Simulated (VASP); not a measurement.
Crystal: VPbO3.

```
CELL_PARAMETERS angstrom
3.93257 0.00000 0.00000
0.00000 3.93257 0.00000
0.00000 0.00000 3.93257
ATOMIC_POSITIONS crystal
Pb 0.00000 0.00000 0.00000
V 0.50000 0.50000 0.50000
O 0.50000 0.00000 0.50000
O 0.50000 0.50000 0.00000
O 0.00000 0.50000 0.50000
```

The cell comes from a database or a generator and needn't be the stable form of this composition.

* Program: VASP 6.6.1
* Task: single point
* Functional: PBE
* Potentials or basis: VASP PAW PBE potentials, release 64 (Pb_d, V_sv, O)
* Cutoff: 520 eV
* k mesh: 7 × 7 × 7
* Occupations: fermi-dirac, width 0.05 eV
* Spin: collinear spin, ferromagnetic start
* Starting moments: [0.0, 2.0, 0.0, 0.0, 0.0] μB

On this cell: pressure -4.8 GPa; largest force zero by symmetry; net moment 0.00 μB per cell; band gap on the k mesh none (metal or under the smearing width).

The same run follows on a disturbed copy (atoms moved at random, drawn with an rms of 0.05 Å):

```xyz
5
Lattice="3.9326 0.0000 0.0000 0.0000 3.9326 0.0000 0.0000 0.0000 3.9326" Properties=species:S:1:pos:R:3 pbc="T T T"
Pb    0.0195    0.0151    0.0234
V     1.9126    1.9656    2.0171
O     1.9395    0.0082    1.9937
O     1.9661    1.9791   -0.0228
O     0.0125    1.9469    1.9991
```

Question: What changes?

Answer: The energy (extrapolated to zero smearing) moves by +6.0 meV/atom; pressure -3.9 GPa; largest force 0.480 eV/Å; net moment 0.00 μB per cell; band gap on the k mesh none (metal or under the smearing width).

Forces on the atoms (eV/Å):
```
Pb  -0.125 -0.013  0.042
V    0.426  0.026 -0.219
O    0.035 -0.087 -0.123
O   -0.107 -0.051  0.455
O   -0.230  0.125 -0.155
```

Stress tensor (GPa, compression positive):
```
-3.75 -0.03 -0.01
-0.03 -4.23  0.00
-0.01  0.00 -3.61
```

Caveats: semilocal functionals often make such compounds metallic where correlation or magnetic order opens a gap, which also shifts bond lengths.

Timing: of two timed runs behind this (PBE single point; inputs of 5 atoms), the shorter took 78 s of wall time and the longer 10 min, on one MPI rank of Intel Xeon Platinum 8488C (Sapphire Rapids). Launch command: `mpirun -np 1 vasp_std > vasp.out`. The hosts were shared with other jobs, which can slow a run.
